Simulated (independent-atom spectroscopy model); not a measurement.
# Simulated characterisation of K₂Hg₃Ge₂S₈

Density 4.649 g/cm³ (from a cell in the Crystallography Open Database); formula mass 1080 g/mol; mass fractions K 7.2 %, Hg 55.6 %, Ge 13.4 %, S 23.7 %.

**Core-loss edges.** Simulated for a thin specimen: atoms × partial cross section (first Born approximation, Dirac-Hartree-Slater continuum), single scattering, no white lines or giant resonances. Listed are K, p, d and f edges from 35 to 3200 eV; where a pair is split by more than 0.35 of the window only the lower edge is given, and overlap of windows is ignored.

Conditions: 200 keV beam, collection semi-angle 50 mrad, window 200 eV.

```
edge (eV)  assignment  relative intensity  cross section (b)
       64     Hg O2,3                48.3              93900
      100     Hg N6,7                39.0              75700
      121     Ge M2,3                10.1              29500
      162      S L2,3               100.0              72900
      295      K L2,3                11.8              34500
      359     Hg N4,5                 3.8               7360
      577       Hg N3                0.91               1770
     1217     Ge L2,3                0.74               2160
     2295       Hg M5                0.29                566
     2472         S K                0.18                134
     2847       Hg M3               0.067                129
```

**Photon attenuation.** Mixture-rule values, computed from tabulated elemental coefficients (Elam et al. 2002): photoabsorption, coherent and incoherent scattering.

```
hν (keV)  μ/ρ (cm²/g)  half-value layer (mm)  photo (%)  coherent (%)  incoherent (%)
       5        535.6                0.00278       99.0           1.0             0.0
      20        53.25                 0.0280       97.1           2.7             0.2
    46.2        5.924                  0.252       90.5           7.6             2.0
      50        4.823                  0.309       89.4           8.2             2.4
    56.4        3.531                  0.422       87.4           9.3             3.3
      80        1.469                   1.01       79.4          12.6             8.0
     130        1.612                  0.925       88.1           5.0             6.9
   140.5        1.336                   1.12       86.5           5.3             8.2
     356       0.1973                   7.56       50.5           6.5            43.0
     511       0.1215                   12.3       33.8           5.3            60.9
```

**X-ray fluorescence.** Simulated primary fluorescence of a thick homogeneous sample (Sherman equation, xraylib cascade cross sections); no secondary enhancement or detector response. Only a fixed set of main lines is modelled (Kα, Kβ; from Sc Lℓ, Lη, Lα, Lβ1-4,6,15, Lγ1-3; from Gd Mα and Mβ, which are rough), and Siegbahn partners within 80 eV are merged at their weighted mean. Lines under 1 keV or 0.3 % are left out.

Conditions: 8.048 keV photons, incidence 90°, take-off 30° from the surface.

```tsv
energy (keV)	assignment	relative intensity	depth (μm)
1.188	Ge Lα1,2	1.6	0.40
1.219	Ge Lβ1	0.69	0.36
2.195	Hg Mα1,2	87.7	1.1
2.281	Hg Mβ	56.2	1.2
2.307	S Kα1,2	100.0	1.0
2.464	S Kβ1,3	3.9	0.66
3.313	K Kα1,2	58.1	0.76
3.590	K Kβ1,3	7.8	0.88
```

The depth is the 1/e sampling depth of each line in this geometry.

**Photoelectron survey.** Peak areas are calculated for a homogeneous solid (computed cross sections, dipole angular factors, TPP-2M paths, tabulated binding energies of the elements, no chemical shifts). The TPP-2M gap parameter is set to 0, which shortens the paths if the solid is an insulator. Listed are full shells bound by more than 14 eV, with kinetic energy above 150 eV and area above 1 % of the strongest (a doublet is listed only if both partners pass the cuts on binding and kinetic energy, and then whole if its stronger partner passes 1 %); Auger lines and the 2s levels of N, O and F are left out, and shallow levels are bands in real solids.

Conditions: photon energy 1486.7 eV, 54.7° between source and analyser.

```
binding energy (eV)  assignment  relative intensity
               18.3        K 3p                 2.4
               29.2    Ge 3d5/2                 5.5
               29.8    Ge 3d3/2                 3.8
               34.8        K 3s                 1.9
               64.5    Hg 5p3/2                11.4
               83.1    Hg 5p1/2                 4.7
               99.9    Hg 4f7/2               100.0
              104.0    Hg 4f5/2                78.5
              120.8    Ge 3p3/2                15.0
              124.9    Ge 3p1/2                 7.8
              127.0       Hg 5s                 4.7
              162.5     S 2p3/2                26.9
              163.6     S 2p1/2                13.8
              180.1       Ge 3s                 7.5
              230.9        S 2s                34.0
              294.6     K 2p3/2                14.7
              297.3     K 2p1/2                 7.6
              358.8    Hg 4d5/2                99.3
              378.2    Hg 4d3/2                67.0
              378.6        K 2s                12.4
              576.6    Hg 4p3/2                42.3
              680.2    Hg 4p1/2                13.6
              802.2       Hg 4s                11.1
             1217.0    Ge 2p3/2                47.0
             1248.1    Ge 2p1/2                22.5
```
